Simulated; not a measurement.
The cell is a measured one (Crystallography Open Database entry 4030485); the temperature and pressure of the measurement aren't taken into account, and nothing was relaxed.

An input for Ba$_{2}$HN: DFT, PBEsol, PAW with the program's default frozen-core files, scalar-relativistic. The PAW files were made with PBE; their cores are remade for this functional.

Command: `dft run input.yaml --threads 1 --pin off --max-ram 4096MiB --backend cpu --events-out ev --progress --plain --runs-dir out` The run took 48 s on 1 thread of AMD EPYC 7R43 64-Core Processor (Zen 3) (shared host), peak memory 0.54 GiB.

```yaml
crystal:
  lattice:
    - [2.0130003733, 1.1622063074, 6.831]
    - [-2.0130003733, 1.1622063074, 6.831]
    - [0.0, -2.3244126148, 6.831]
  atoms:
    - { symbol: Ba, position: [0.24004, 0.24004, 0.24004] }
    - { symbol: Ba, position: [0.75996, 0.75996, 0.75996] }
    - { symbol: H, position: [0.0, 0.0, 0.0] }
    - { symbol: "N", position: [0.5, 0.5, 0.5] }
kpoints:
  mp_grid: { grid: [9, 9, 9] }
  band_path:
    path:
      - [0.0, 0.0, 0.0]
      - [0.5, 0.5, 0.5]
      - [0.8140355855, 0.1859644145, 0.5]
      - [0.5, -0.1859644145, 0.1859644145]
      - [0.5, 0.0, 0.0]
      - [0.0, 0.0, 0.0]
      - [0.3429822072, -0.3429822072, 0.0]
      - [0.6570177928, 0.0, 0.3429822072]
      - [0.5, 0.0, 0.5]
    npoints: 14
scf:
  occupations: { method: fermi_dirac, width: 0.01 }
hamiltonian:
  xc: pbesol
  pseudopotentials: { kind: paw }
output:
  forces: true
  stress: true
  eigenvalues: true
  efg: { contact_densities: true }
  populations: true
  bader: true
  dos: { projected: true, de: 0.2, e_range: [-14, 8] }
  write_density: true
  write_potential: true
  elf: true
  volumetric_format: npy
```

Set-up and iterations as logged by the program (the results part is left out, to be predicted):

```
basis.fft_grid_basis auto: the FFT boxes are laid along the combinations [[1, -1, 0], [0, 1, 0], [0, -1, 1]] of the cell's own vectors, 4.026, 7.216 and 4.026 Å long. The dense box has 27×50×27 points. Along the cell's own vectors, as sized, it would have 50×50×50, 3.43 times as many. Of the 12 symmetry operations that the crystal satisfies within crystal.symmetry.tolerance (time reversal apart; of a slab, those that keep its plane) the dense box along the cell's own vectors carries 12, and the one as laid loses 8 of those. basis.fft_grid_basis: typed keeps the cell's own vectors: state it where this run's energies or levels are differenced outside the engine with another run's, or held beside a run that keeps those vectors. Those combinations have planes normal to reciprocal vector 3, as the cell's own vectors have. Each planar average written beside output.write_density, output.write_potential has a row for each plane of the box: 27. The volumetric files lie along those combinations, not along the cell's own vectors: a cube or XSF file states them, and fields.json those of NumPy files.
Engine: dft
Pseudopotentials: kind: paw
Pseudopotential: Ba, paw, valence charge 10, recommended cutoff 420 eV (normal)
Pseudopotential: H, paw, valence charge 1, recommended cutoff 420 eV (normal)
Pseudopotential: N, paw, valence charge 5, recommended cutoff 420 eV (normal)
Functional definition: PBEsol
  exchange = pbesol_x
  correlation = pbesol_c
Crystal: 4 atoms, lattice volume = 95.888 Å³
Basis set: ecut = 420 eV, 1895 PW (Γ), FFT grids on a1−a2, a2, −a2+a3, exchange–correlation on 54×100×54 points (8 copies of the dense FFT grid, shifted against one another)
Bands: 17, of which v1, the nominal top of the filled ones, is band 13 counted from 1 (12 counted from 0)
Symmetry: 12 space group operations
Space group: R-3m (ITA 166), of the structure as read, at distance tolerance 4.6e-5 Å
k-points: 85 of 729
Non-local potential: Ba, projectors of the file, l = 0: 3, l = 1: 2, l = 2: 2, l = 3: 2
Non-local potential: H, projectors of the file, l = 0: 2, l = 1: 1
Non-local potential: N, projectors of the file, l = 0: 2, l = 1: 2, l = 2: 1
PAW form: soft (Blöchl's): semilocal exchange-correlation on the pseudo side does not see the compensation charge
PAW frozen core: Ba, regenerated for the run's functional, and the local potential with it (the file was generated under x = pbe(κ = 0.804, μ = 0.2195149727645171), c = pbe(β = 0.06672455060314922))
PAW frozen core: N, regenerated for the run's functional, and the local potential with it (the file was generated under x = pbe(κ = 0.804, μ = 0.2195149727645171), c = pbe(β = 0.06672455060314922))
PAW one-centre angular grid: Ba, 194 points (default); XC on 64 Gauss nodes
PAW one-centre angular grid: H, 110 points (default); XC on 64 Gauss nodes
PAW one-centre angular grid: N, 110 points (default); XC on 64 Gauss nodes
Initial density: superposition of atomic densities (neutral atoms: chi_scale 0, normalization atom), corrected by the library's trained network
Initial wavefunctions: pseudopotential atomic-orbital guess
Functional: x = pbesol(κ = 0.804, μ = 0.12345679012345678), c = pbesol(β = 0.046)
SCF iter   1: F=—  HF=-12121.646989 eV  |F-HF|=—  |Δ(HF+E_count)|=         —  Δρ=9.10e-3  dr2=1.06e-1  ethr=1.77e-3  ⟨swp⟩=7.6  Hψ=9034  notcnv=0
SCF iter   2: F=—  HF=-12121.636741 eV  |F-HF|=—  |Δ(HF+E_count)|=   1.02e-2  Δρ=6.02e-3  dr2=4.54e-2  ethr=4.08e-4  ⟨swp⟩=2.6  Hψ=2938  notcnv=0
SCF iter   3: F=—  HF=-12121.629626 eV  |F-HF|=—  |Δ(HF+E_count)|=   7.12e-3  Δρ=1.42e-3  dr2=1.87e-3  ethr=1.75e-4  ⟨swp⟩=2.2  Hψ=2150  notcnv=0
SCF iter   4: F=—  HF=-12121.629677 eV  |F-HF|=—  |Δ(HF+E_count)|=   5.18e-5  Δρ=2.67e-4  dr2=7.08e-5  ethr=7.19e-6  ⟨swp⟩=2.0  Hψ=2127  notcnv=0
SCF iter   5: F=—  HF=-12121.629713 eV  |F-HF|=—  |Δ(HF+E_count)|=   3.52e-5  Δρ=9.09e-5  dr2=7.98e-6  ethr=2.72e-7  ⟨swp⟩=3.0  Hψ=2412  notcnv=0
SCF iter   6: F=—  HF=-12121.629719 eV  |F-HF|=—  |Δ(HF+E_count)|=   6.74e-6  Δρ=1.37e-5  dr2=3.63e-7  ethr=3.07e-8  ⟨swp⟩=2.7  Hψ=2546  notcnv=0
SCF iter   7: F=-12121.629720 eV  HF=-12121.629720 eV  |F-HF|=9.21e-9  |Δ(HF+E_count)|=   2.22e-7  Δρ=3.21e-6  dr2=2.00e-8  ethr=3.85e-10  ⟨swp⟩=9.4  Hψ=11289  notcnv=0
```

(1) What pressure will this run report?

(2) How large will the largest force be?

(3) Is there a band gap?

Answers

(1) -1.88 GPa (positive in compression).

(2) 0.216 eV/Å.

(3) 1.00 eV, indirect from the line T (0.5, 0.5, 0.5)–H2 (0.814, 0.186, 0.5) to F (0.5, 0, 0.5).
